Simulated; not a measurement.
# LaTaO4

Computed with an electronic-structure code (plane waves, PAW, 420 eV cutoff): PBE, scalar-relativistic, no spin polarisation, Γ-centred 6×6×4 mesh, 0.05 eV Gaussian smearing. The datasets are the program's generated set soft_2.

```
La Ta O
1.0
     1.98469   -7.49092    0.00000
     1.98469    7.49092    0.00000
     0.00000    0.00000    5.66889
La Ta O
2 2 8
Direct
  0.82453 0.17547 0.82977
  0.17547 0.82453 0.32977
  0.58458 0.41542 0.78111
  0.41542 0.58458 0.28111
  0.69834 0.30166 0.57165
  0.30166 0.69834 0.07165
  0.66346 0.33654 0.04794
  0.33654 0.66346 0.54794
  0.08850 0.91150 0.74554
  0.91150 0.08850 0.24554
  0.52834 0.47166 0.44198
  0.47166 0.52834 0.94198
```

The chain of runs began from a cell as deposited in COD, expanded in volume.

The cell is relaxed to zero pressure at this level.

The cell has space group Cmc2_1 (read at 0.01 Å). In it the stress is 0.00, 0.02, 0.00, 0.00, 0.00, 0.00 GPa and the largest force component 0.005 eV/Å. Each change below starts from this cell, without further relaxation. Stress is in GPa, positive in compression, in the order xx, yy, zz, yz, xz, xy; energies are counted from the cell above.

Question: What happens when atom 6 (O) is moved by 0.12 Å along z?

Answer: The energy changes by 79.3 meV per cell, and the force on it along the shift is -1.340 eV/Å (−F/u = 11.17 eV/Å²). Stress: -0.09, 1.07, 1.01, -0.63, 0.00, 0.00. The gap on the mesh goes from 3.48 eV to 3.46 eV.
```tsv
atom	Fx (eV/Å)	Fy	Fz
La1	0.000	0.071	0.072
La2	0.000	0.231	0.189
Ta3	0.000	0.028	-0.156
Ta4	0.000	-0.267	0.293
O5	0.000	-0.095	0.143
O6	0.000	0.260	-1.340
O7	0.000	-0.098	-0.063
O8	0.000	0.005	0.665
O9	0.000	-0.004	0.058
O10	0.000	-0.108	-0.047
O11	0.000	-0.215	0.198
O12	0.000	0.192	-0.012
```

Question: What happens when atom 1 (La) is moved by 0.08 Å along z?

Answer: The energy changes by 32.7 meV per cell, and the force on it along the shift is -0.825 eV/Å (−F/u = 10.32 eV/Å²). Stress: 0.46, -0.10, 0.34, -0.05, 0.00, 0.00. The gap on the mesh goes from 3.48 eV to 3.45 eV.
```
atom  Fx (eV/Å)      Fy      Fz
 La1      0.000   0.116  -0.825
 La2      0.000   0.043   0.289
 Ta3      0.000  -0.129  -0.222
 Ta4      0.000  -0.117   0.639
  O5      0.000   0.039   0.091
  O6      0.000   0.052   0.115
  O7      0.000  -0.083   0.080
  O8      0.000  -0.117  -0.097
  O9      0.000   0.027   0.033
 O10      0.000   0.037  -0.109
 O11      0.000   0.045  -0.037
 O12      0.000   0.087   0.044
```

Question: What stress follows from an engineering strain of -1 % in yz, atoms carried along?

Answer: 0.01, 0.05, 0.03, 1.31, 0.00, 0.00 GPa; the energy changes by 6.9 meV per cell.
| atom | Fx (eV/Å) | Fy | Fz |
| --- | --- | --- | --- |
| La1 | 0.000 | 0.068 | 0.000 |
| La2 | 0.000 | 0.075 | -0.003 |
| Ta3 | 0.000 | -0.206 | 0.006 |
| Ta4 | 0.000 | -0.218 | -0.007 |
| O5 | 0.000 | -0.076 | -0.053 |
| O6 | 0.000 | -0.071 | 0.049 |
| O7 | 0.000 | 0.086 | -0.118 |
| O8 | 0.000 | 0.095 | 0.126 |
| O9 | 0.000 | 0.013 | 0.005 |
| O10 | 0.000 | 0.015 | -0.005 |
| O11 | 0.000 | 0.107 | -0.016 |
| O12 | 0.000 | 0.112 | 0.016 |
The change of the stress over the strain gives a clamped-atom stiffness of about 131 GPa for this component.
In a harmonic crystal the energy would rise by V(½Cε² − σ₀ε), with σ₀ the stress of the unstrained cell, = 6.9 meV, which matches.

Question: What stress follows from an engineering strain of 3 % in xx, atoms carried along?

Answer: -10.67, -2.22, -3.14, 0.00, 0.00, 0.00 GPa; the energy changes by 177.0 meV per cell. The gap on the mesh goes from 3.48 eV to 3.29 eV.
```tsv
atom	Fx (eV/Å)	Fy	Fz
La1	0.000	0.084	0.102
La2	0.000	-0.084	0.102
Ta3	0.000	-0.195	-0.190
Ta4	0.000	0.195	-0.190
O5	0.000	0.030	-0.023
O6	0.000	-0.030	-0.023
O7	0.000	-0.011	-0.038
O8	0.000	0.011	-0.038
O9	0.000	-0.011	0.105
O10	0.000	0.011	0.105
O11	0.000	0.093	0.043
O12	0.000	-0.093	0.043
```
The change of the stress over the strain gives a clamped-atom stiffness of about 356 GPa for this component, a secant value that lies under the elastic constant in tension and over it in compression, by several per cent for each per cent of strain.
In a harmonic crystal the energy would rise by V(½Cε² − σ₀ε), with σ₀ the stress of the unstrained cell, = 168.4 meV, close to the run's value; the rest has the sign of the anharmonic part, which a secant stiffness overstates.

Question: All atoms and the cell are disturbed at random:
```
CELL_PARAMETERS angstrom
1.99703 -7.54755 0.10879
1.95320 7.53594 -0.10490
0.00556 -0.08086 5.73529
ATOMIC_POSITIONS crystal
La 0.87700 0.22790 0.81678
La 0.22488 0.83657 0.29925
Ta 0.57251 0.40241 0.75116
Ta 0.39235 0.58208 0.29929
O 0.68178 0.28800 0.63368
O 0.30191 0.69561 0.05046
O 0.63418 0.27137 0.01781
O 0.35912 0.70305 0.55160
O 0.07483 0.90094 0.74555
O 0.90048 0.08035 0.20485
O 0.51075 0.46287 0.48473
O 0.47020 0.54884 0.98083
```
Give the energy change, the stress and the forces.

Answer: 4587.9 meV per cell; stress 5.25, 12.10, 10.28, 4.72, 1.19, 1.49 GPa. The gap on the mesh goes from 3.48 eV to 1.73 eV.
```
atom  Fx (eV/Å)      Fy      Fz
 La1     -1.679  -1.307   1.680
 La2     -0.023   3.112  -0.039
 Ta3      0.233   2.289   6.168
 Ta4     -0.182  -5.768  -5.628
  O5      0.336  -2.516  -5.716
  O6      0.336  -0.249   1.866
  O7      0.900   0.911   3.406
  O8     -0.030   1.295   0.552
  O9     -0.097   0.293   0.264
 O10      0.801   1.090   3.067
 O11     -0.151   3.379  -4.200
 O12     -0.443  -2.529  -1.419
```

Kohn–Sham gaps of semilocal functionals lie under measured ones, often by a third or more. No spin–orbit coupling, a notable omission for heavy elements.

The stiffness under xx strain, about 356 GPa against about 131 GPa for yz shear, is consistent with the bond geometry. Nearly straight Ta–O–Ta links run along the short x axis, so tension there stretches strong, partly covalent bonds directly, whereas yz shear with the atoms carried along changes the lengths of the oblique Ta–O bonds in the yz plane by only about half the strain or less. Tilting of the octahedra could contribute only once the atoms are allowed to relax. The forces left in the y and z directions show that internal relaxation would soften both responses. The gap narrows under xx tension probably because weaker O 2p–Ta 5d overlap lowers the antibonding conduction states.

The displaced O6 and La1 feel similar restoring constants, 11.17 and 10.32 eV/Å², so La's lower vibrational frequencies would owe more to its mass than to loose binding. When O6 moves, the largest reaction falls on O8, a neighbour in the same octahedron, which suggests O–O repulsion alongside the Ta–O bond response. Positive single-atom curvatures do not establish dynamical stability, since a soft polar or tilting mode would involve collective motion.

Timing: 6 timed runs behind this (PBE single point; inputs of 12 atoms) took 9.3 to 83 s of wall time each (median 13 s), on 4 threads of Arm Neoverse V2. Launch command: `dft run input.yaml --threads 4 --pin off --max-ram 8192MiB --backend cpu --events-out ev --progress --plain --runs-dir out`. The hosts were shared, so the times are rough. The program was a development build.
